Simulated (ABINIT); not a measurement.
# In2Se3 (P-1) in ABINIT: band structure with TB-mBJ

Aim: the band structure of In2Se3 with TB-mBJ.

All numbers are computed with ABINIT 10.8.3 (patched build); they aren't measurements. Logs are shortened: lines on timing, memory, paths and dates and some standing lists are left out, and cuts for length are marked. The log counts tension as positive stress, the text compression.

**1. Starting point**

The typed cell holds 5 atoms: a = 3.975 Å, b = 3.976 Å, c = 9.864 Å, α = 89.81°, β = 89.90°, γ = 60.03°.

The cell comes from a database or a generator and needn't be the stable form of this composition.

**2. Band structure, TB-mBJ**

run.abi reads:

```
# Datasets: ground state, then fixed potential
ndtset 2

# Pseudopotentials
pp_dirpath "./"
pseudos "In.LDA_PW-JTH.xml, Se.LDA_PW-JTH.xml"

# Structure
acell 3*1.0
rprim
     7.5124337915     0.0000000000     0.0000000000
     3.7531826637     6.5082758595     0.0000000000
     0.0310671638     0.0535430616    18.6404065798
ntypat 2
znucl 49 34
natom 5
typat 1 1 2 2 2
xred
     0.6668480600     0.6658312300     0.1896293000
     0.3331519400     0.3341687700     0.8103707000
     0.6665612000     0.6688156900     0.6763452800
     0.3334388000     0.3311843100     0.3236547200
     0.0000000000     0.0000000000     0.0000000000
chkprim 0
chksymtnons 0
tolsym 1.0e-6

# Plane-wave basis
ecut 26.0
pawecutdg 48.0

# Exchange and correlation
ixc -208012
usekden 1
pawxcdev 0

# Bands and occupations
occopt 3
tsmear 0.05 eV

# SCF cycle
nstep 100
diemix 0.3
optforces 0
optstress 0

# Output
iomode 3
prtwf 0
prteig 0
prtebands 0
enunit 1
prtden1 1
prtkden1 1

# Dataset 1
kptopt1 1
ngkpt1 4 4 2
nshiftk1 1
shiftk1 0.0 0.0 0.0
nband1 27
tolvrs1 1.0e-7

# Dataset 2: bands along X-G-Y
iscf2 -2
getden2 1
getkden2 1
nband2 33
nbdbuf2 4
tolwfr2 1.0e-11
kptopt2 -2
ndivsm2 8
prteig2 1
kptbounds2
     0.0000000000     0.0000000000     0.5000000000
     0.0000000000     0.0000000000     0.0000000000
     0.5000000000     0.0000000000     0.0000000000
```

Potentials or basis: JTH PAW LDA v2.0.

Run with:

```console
mpirun --bind-to none -np 4 abinit run.abi > log 2>&1
```

run.abo:

```text
.Version 10.8.3 of ABINIT
 DATASET    1 : space group P-1 (#  2); Bravais aP (primitive triclinic)
================================================================================
 Values of the parameters that define the memory need for DATASET  1.
     intxc =       0    ionmov =       0      iscf =       7    lmnmax =      18
     lnmax =       6     mgfft =      90  mpssoang =       3    mqgrid =    5814
     natom =       5  nloc_mem =       2    nspden =       1   nspinor =       1
    nsppol =       1      nsym =       2    n1xccc =       1    ntypat =       2
    occopt =       3   xclevel =       2
       mpw =        5788          nfft =      116640          nkpt =          20
Pmy_natom=         2
 PAW method is used; the additional fine FFT grid is defined by:
   mgfftf=       120    nfftf =    276480
================================================================================
================================================================================

 DATASET    2 : space group P-1 (#  2); Bravais aP (primitive triclinic)
================================================================================
 Values of the parameters that define the memory need for DATASET  2.
     intxc =       0    ionmov =       0      iscf =      -2    lmnmax =      18
     lnmax =       6     mgfft =      90  mpssoang =       3    mqgrid =    5814
     natom =       5  nloc_mem =       2    nspden =       1   nspinor =       1
    nsppol =       1      nsym =       2    n1xccc =       1    ntypat =       2
    occopt =       3   xclevel =       2
       mpw =        5790          nfft =      116640          nkpt =          32
Pmy_natom=         2
 PAW method is used; the additional fine FFT grid is defined by:
   mgfftf=       120    nfftf =    276480
================================================================================
================================================================================

--------------------------------------------------------------------------------
------------- Echo of variables that govern the present computation ------------
--------------------------------------------------------------------------------
 -outvars: echo values of preprocessed input variables --------
            acell      1.0000000000E+00  1.0000000000E+00  1.0000000000E+00 Bohr
              amu      1.14820000E+02  7.89600000E+01
          chkprim           0
      chksymtnons           0
           diemix      3.00000000E-01
             ecut      2.60000000E+01 Hartree
           enunit           1
           getden1          0
           getden2          1
          getkden1          0
          getkden2          1
             iscf1          7
             iscf2         -2
              ixc     -208012
           jdtset        1    2
           kptopt1          1
           kptopt2         -2
         kptrlatt        4    0    0      0    4    0      0    0    2
          kptrlen1     3.00497352E+01
          kptrlen2     3.00000000E+01
            natom           5
            nband1         27
            nband2         33
           nbdbuf1          0
           nbdbuf2          4
           ndtset           2
           ndivsm1          0
           ndivsm2          8
            ngfft          36      36      90
          ngfftdg          48      48     120
             nkpt1         20
             nkpt2         32
            nstep         100
             nsym           2
           ntypat           2
           occopt           3
        optforces           0
        optstress           0
        pawecutdg      4.80000000E+01 Hartree
         pawxcdev           0
[... 662 lines left out ...]
  2.60E-12  6.29E-12  3.54E-12  2.60E-12  5.64E-12  6.72E-12  8.37E-12  4.51E-12
  4.07E-12  5.38E-12  7.01E-12  2.80E-12  7.88E-12  2.36E-12  6.63E-12  8.36E-12
  9.95E-12  6.42E-12  4.65E-12  2.29E-12  3.37E-12  6.66E-12  3.42E-12  3.66E-12
  3.37E-12  3.50E-12  5.60E-12  1.69E-12  6.52E-12  9.98E-12  2.68E-10  5.14E-08
  2.81E-07
 -4.8171E-01 -4.7879E-01 -4.6974E-01 -4.6909E-01 -4.6733E-01 -4.6663E-01
 -4.6545E-01 -4.6480E-01 -4.6359E-01 -4.6346E-01 -3.7684E-01 -3.5755E-01
 -3.4686E-01 -1.3790E-01 -1.0964E-01 -8.2052E-02 -1.4151E-02 -9.1391E-03
  5.8170E-03  1.5733E-02  3.9451E-02  4.5859E-02  9.1009E-02  1.8925E-01
  2.3605E-01  2.7762E-01  2.9620E-01  2.9934E-01  3.0137E-01  3.6446E-01
  3.8740E-01  4.4060E-01  4.5655E-01

Result for kinetic energy density :

--------------------------------------------------------------------------------
 Total kinetic energy density [Ha/Bohr^3]
)     Maximum=    1.1137E+00  at reduced coord.    0.3750    0.2917    0.8417
)     Minimum=    2.0937E-04  at reduced coord.    0.0000    0.0000    0.5000
   Integrated=    3.8530E+01
--------------------------------------------------------------------------------

--- !ResultsGS
iteration_state: {dtset: 2, }
comment   : Summary of ground state results
lattice_vectors:
- [  7.5124338,   0.0000000,   0.0000000, ]
- [  3.7531827,   6.5082759,   0.0000000, ]
- [  0.0310672,   0.0535431,  18.6404066, ]
lattice_lengths: [   7.51243,    7.51292,   18.64051, ]
lattice_angles: [ 89.810,  89.905,  60.029, ] # degrees, (23, 13, 12)
lattice_volume:   9.1138524E+02
convergence: {deltae:  0.000E+00, res2:  0.000E+00, residm:  9.980E-12, diffor:  0.000E+00, }
etotal    :  -1.13951923E+02
entropy   :   0.00000000E+00
fermie    :   7.41315989E-02
cartesian_stress_tensor: null
pressure_GPa: null
xred      :
- [  6.6685E-01,   6.6583E-01,   1.8963E-01, In]
- [  3.3315E-01,   3.3417E-01,   8.1037E-01, In]
- [  6.6656E-01,   6.6882E-01,   6.7635E-01, Se]
- [  3.3344E-01,   3.3118E-01,   3.2365E-01, Se]
- [  0.0000E+00,   0.0000E+00,   0.0000E+00, Se]
cartesian_forces: null
force_length_stats: {min: null, max: null, mean: null, }
...

 Integrated electronic density in atomic spheres:
 ------------------------------------------------
 Atom  Sphere_radius  Integrated_density
    1        2.50645         10.98880267
    2        2.50645         10.98880267
    3        2.21132          4.02431157
    4        2.21132          4.02431157
    5        2.21132          4.02236411

================================================================================

 ----iterations are completed or convergence reached----

 Mean square residual over all n,k,spin=   50.589E-13; max=  99.803E-13
 reduced coordinates (array xred) for    5 atoms
       0.666848060000      0.665831230000      0.189629300000
       0.333151940000      0.334168770000      0.810370700000
       0.666561200000      0.668815690000      0.676345280000
       0.333438800000      0.331184310000      0.323654720000
       0.000000000000      0.000000000000      0.000000000000

 cartesian coordinates (angstrom) at end:
    1      3.97651769249940     2.29851648577632     1.87051827404082
    2      2.00142983340112     1.17384854698622     7.99356008326377
    3      3.98930636675145     2.32258555697500     6.67152283851311
    4      1.98864115914907     1.14977947578753     3.19255551879148
    5      0.00000000000000     0.00000000000000     0.00000000000000
 length scales=  1.000000000000  1.000000000000  1.000000000000 bohr
              =  0.529177210544  0.529177210544  0.529177210544 angstroms
 Eigenvalues (   eV  ) for nkpt=  32  k points:
 kpt#   1, nband= 33, wtk=  1.00000, kpt=  0.0000  0.0000  0.5000 (reduced coord)
 -12.79468  -12.79443  -12.78528  -12.78494  -12.74979  -12.74734  -12.66728  -12.66713
 -12.65920  -12.65895  -11.26663  -10.80282  -10.20428   -3.27992   -0.87325    0.74657
   1.05972    1.06362    1.36765    1.36970    1.37836    1.38602    4.21391    4.98585
   5.65633    7.25263    7.25545    8.24547    8.64229    8.65182    9.97201   10.53796
  10.54592
 kpt#   2, nband= 33, wtk=  1.00000, kpt=  0.0000  0.0000  0.4375 (reduced coord)
 -12.79470  -12.79450  -12.78533  -12.78497  -12.74978  -12.74735  -12.66732  -12.66711
 -12.65930  -12.65898  -11.26819  -10.79900  -10.20682   -3.27426   -0.89738    0.77644
   1.06017    1.06411    1.35754    1.36139    1.38813    1.39373    4.17950    5.00632
   5.65847    7.25415    7.25704    8.24116    8.63832    8.64776    9.97994   10.53386
  10.53974
 kpt#   3, nband= 33, wtk=  1.00000, kpt=  0.0000  0.0000  0.3750 (reduced coord)
 -12.79465  -12.79452  -12.78547  -12.78509  -12.74980  -12.74715  -12.66739  -12.66719
 -12.65928  -12.65906  -11.27256  -10.78809  -10.21417   -3.25786   -0.96302    0.85903
   1.06151    1.06553    1.34345    1.34830    1.40084    1.40551    4.08830    5.05677
   5.66473    7.25850    7.26159    8.22906    8.62702    8.63621   10.00256   10.52260
[... 161 lines left out ...]
   6.43413    7.58368    8.07518    8.15026    8.22184    9.91001   10.47776   11.89474
  12.45426
 kpt#  31, nband= 33, wtk=  1.00000, kpt=  0.4783  0.0000  0.0000 (reduced coord)
 -13.10664  -13.02758  -12.78240  -12.76479  -12.71660  -12.69754  -12.66576  -12.64799
 -12.61521  -12.61188  -10.26206   -9.73344   -9.44259   -3.74239   -2.97319   -2.22347
  -0.38048   -0.26310    0.16582    0.43188    1.07844    1.24942    2.48989    5.15342
   6.42594    7.56173    8.06378    8.14662    8.20593    9.91569   10.52514   11.96354
  12.43544
 kpt#  32, nband= 33, wtk=  1.00000, kpt=  0.5000  0.0000  0.0000 (reduced coord)
 -13.10790  -13.02845  -12.78241  -12.76470  -12.71669  -12.69762  -12.66563  -12.64773
 -12.61489  -12.61150  -10.25440   -9.72955   -9.43863   -3.75255   -2.98348   -2.23275
  -0.38507   -0.24869    0.15829    0.42812    1.07351    1.24787    2.47648    5.14981
   6.42315    7.55436    8.05991    8.14534    8.20060    9.91749   10.54156   11.98927
  12.42337

== END DATASET(S) ==============================================================
================================================================================

 -outvars: echo values of variables after computation  --------
            acell      1.0000000000E+00  1.0000000000E+00  1.0000000000E+00 Bohr
           etotal1    -1.1395192341E+02
            fcart1     9.9999999999E+99  9.9999999999E+99  9.9999999999E+99
                       9.9999999999E+99  9.9999999999E+99  9.9999999999E+99
                       9.9999999999E+99  9.9999999999E+99  9.9999999999E+99
                       9.9999999999E+99  9.9999999999E+99  9.9999999999E+99
                       9.9999999999E+99  9.9999999999E+99  9.9999999999E+99
            rprim      7.5124337915E+00  0.0000000000E+00  0.0000000000E+00
                       3.7531826637E+00  6.5082758595E+00  0.0000000000E+00
                       3.1067163800E-02  5.3543061600E-02  1.8640406580E+01
           strten1     9.9999999999E+99  9.9999999999E+99  9.9999999999E+99
                       9.9999999999E+99  9.9999999999E+99  9.9999999999E+99
           xangst      3.9765176925E+00  2.2985164858E+00  1.8705182740E+00
                       2.0014298334E+00  1.1738485470E+00  7.9935600833E+00
                       3.9893063668E+00  2.3225855570E+00  6.6715228385E+00
                       1.9886411591E+00  1.1497794758E+00  3.1925555188E+00
                       0.0000000000E+00  0.0000000000E+00  0.0000000000E+00
             xred      6.6684806000E-01  6.6583123000E-01  1.8962930000E-01
                       3.3315194000E-01  3.3416877000E-01  8.1037070000E-01
                       6.6656120000E-01  6.6881569000E-01  6.7634528000E-01
                       3.3343880000E-01  3.3118431000E-01  3.2365472000E-01
                       0.0000000000E+00  0.0000000000E+00  0.0000000000E+00
 Calculation completed.
```

Run time: 5.9 min. Hardware: 4 MPI ranks of Arm Neoverse V2, shared host; peak memory 0.92 GiB.

What came out:

```
Band gap on the k mesh                                : 1.00 eV, indirect (least direct gap 1.23 eV)
Band gap along the path                               : 0.96 eV, indirect (least direct gap 1.23 eV)
Valence electrons inside the program's atomic spheres : In 10.99; Se 4.02
```

Levels at the corners of the path, in eV from the valence-band top:
```csv
point,band 20,band 21,band 22,band 23,band 24,band 25
X,-0.15,-0.14,-0.13,2.69,3.47,4.14
Γ,-0.08,-0.08,-0.04,1.94,3.76,4.20
Y,-1.09,-0.45,-0.27,0.96,3.63,4.90
```

Caveat: the k mesh is coarse (spacing up to 0.46 Å⁻¹), so the values aren't converged; the constant c of TB-mBJ comes from the pseudo density here, which moves gaps by up to 0.3 eV between sets of potentials; the PAW data sets were made with another functional, which shifts forces and pressure a little; spin-orbit coupling is left out, which moves the levels of the heavy elements.
